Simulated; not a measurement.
# AlCuCl4: do the settings matter for the field gradients?

Cell: a computed structure from the Materials Project (it need not be an observed phase), atoms as given.

```yaml
crystal:
  lattice:
    - [5.43511, 0.00000, 0.00000]
    - [0.00000, 5.43511, 0.00000]
    - [0.00000, 0.00000, 9.97694]
  atoms:
    - { symbol: Al, position: [0.00000, 0.50000, 0.25000] }
    - { symbol: Al, position: [0.50000, 0.00000, 0.75000] }
    - { symbol: Cu, position: [0.00000, 0.00000, 0.00000] }
    - { symbol: Cu, position: [0.00000, 0.00000, 0.50000] }
    - { symbol: Cl, position: [0.27170, 0.23288, 0.87249] }
    - { symbol: Cl, position: [0.72830, 0.76712, 0.87249] }
    - { symbol: Cl, position: [0.23288, 0.27170, 0.37249] }
    - { symbol: Cl, position: [0.27170, 0.76712, 0.62751] }
    - { symbol: Cl, position: [0.72830, 0.23288, 0.62751] }
    - { symbol: Cl, position: [0.23288, 0.72830, 0.12751] }
    - { symbol: Cl, position: [0.76712, 0.27170, 0.12751] }
    - { symbol: Cl, position: [0.76712, 0.72830, 0.37249] }
```

Atoms are numbered from 1 in the order listed; like atoms form one site, named after its first atom.

Reference run. The numbers come from a DFT calculation (PBE, plane waves and PAW, scalar-relativistic, 420 eV cutoff, Γ-centred 5×5×3 k-points, Fermi–Dirac smearing 0.02 eV).

(1) The input is changed as follows: `basis.ecutwfc`: not typed → 120 eV; `scf.max_iter`: not typed → 100. What happens to V_zz (10²¹ V/m²) and η?

Results:

(1) 

```json
{"site": "Al", "atom": "1", "V_zz reference": "-0.11", "η reference": "0.54", "V_zz changed": "-0.33", "η changed": "0.28"}
{"site": "Cu", "atom": "3", "V_zz reference": "-0.40", "η reference": "0.00", "V_zz changed": "1.46", "η changed": "0.00"}
{"site": "Cl", "atom": "5", "V_zz reference": "12.00", "η reference": "0.83", "V_zz changed": "-9.05", "η changed": "0.98"}
```

The largest change of V_zz along a kept axis is on Cu, from -0.40 to 1.46. The whole tensor moves most on Cl, by 3.54 along its most changed direction. V_zz changes sign on Cu (same axis). On Cl, Al the largest principal value lies along another axis in the second run, so the two V_zz can't be compared directly. At these positions the changed run has forces up to 1.3 eV/Å, so its atoms aren't at their own equilibrium. SCF iterations: 9 and 13. New warnings: cutoff below recommended. The changed input holds a cutoff far too low, so its numbers aren't properties of the crystal.

Of two timed runs behind this (inputs of 12 atoms), the shorter took 10 s of wall time and the longer 34 s, on one thread of Arm Neoverse V1. Launch command: `dft run input.yaml --threads 1 --pin off --max-ram 2560MiB --backend cpu --events-out ev --progress --plain --runs-dir out`. The hosts were shared, and the program was a development build.
